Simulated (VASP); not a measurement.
Runs of VASP 6.6.1 on CdI2. It takes space group P-3m1 (No. 164, trigonal). Conventional cell: a = 4.244 Å, b = 4.244 Å, c = 6.859 Å, α = 90.00°, β = 90.00°, γ = 120.00°. Around I (site symmetry 3m) lie 3 Cd at 2.99 Å. Cd (site symmetry -3m) has 6 I at 2.99 Å as nearest neighbours. 

```tsv
task	level	potentials or basis	spin	k mesh	smearing	gap on the mesh (eV)	pressure (GPa)	largest force (eV/Å)
single point	PBEsol	VASP PAW PBE potentials, release 54 (I, Cd)	off	7 × 7 × 4	gaussian 0.05 eV	(a)	-0.3	0.07
single point	SCAN+MBD	VASP PAW PBE potentials, release 64 (I, Cd)	SOC, no magnetisation	5 × 5 × 3	gaussian 0.01 eV	-	0.7	0.06
band structure	PBE+D4	VASP PAW PBE potentials, release 64 (I, Cd)	off	7 × 7 × 4	fermi-dirac 0.1 eV	2.41	0.4	(b)
core levels	LDA	VASP PAW LDA potentials, release 64 (I, Cd)	non-collinear, antiferromagnetic start	5 × 5 × 3	gaussian 0.05 eV	2.25	-1.6	0.20
```

Alike in all rows: cell as given; cutoff (eV) 520.

Fill in the values left out.

(a) 2.33; (b) 0.14.

Caveats: spin-orbit coupling is left out, which moves the levels of the heavy elements (some runs); the PAW data sets were made with another functional, which shifts forces and pressure a little (some runs); an odd mesh through Γ misses points on the zone boundary, where band edges often lie (some runs); this functional lacks dispersion, which binds the layers, so the pressure and a relaxed spacing across them are unreliable (some runs).

A k mesh can miss the band edges, and rows without SOC leave out spin-orbit coupling on Cd, I.

Cost: 4 timed runs behind this (inputs of 3 atoms) took 48 s to 13 min of wall time each, on one MPI rank of Intel Xeon Platinum 8488C (Sapphire Rapids). Among them: PBEsol single point, 48 s; PBE+D4 band structure, 3.1 min. Launch command of the longest: `mpirun -np 1 vasp_ncl > vasp.out`. Each time covers all that its run computed. The hosts were shared with other jobs.
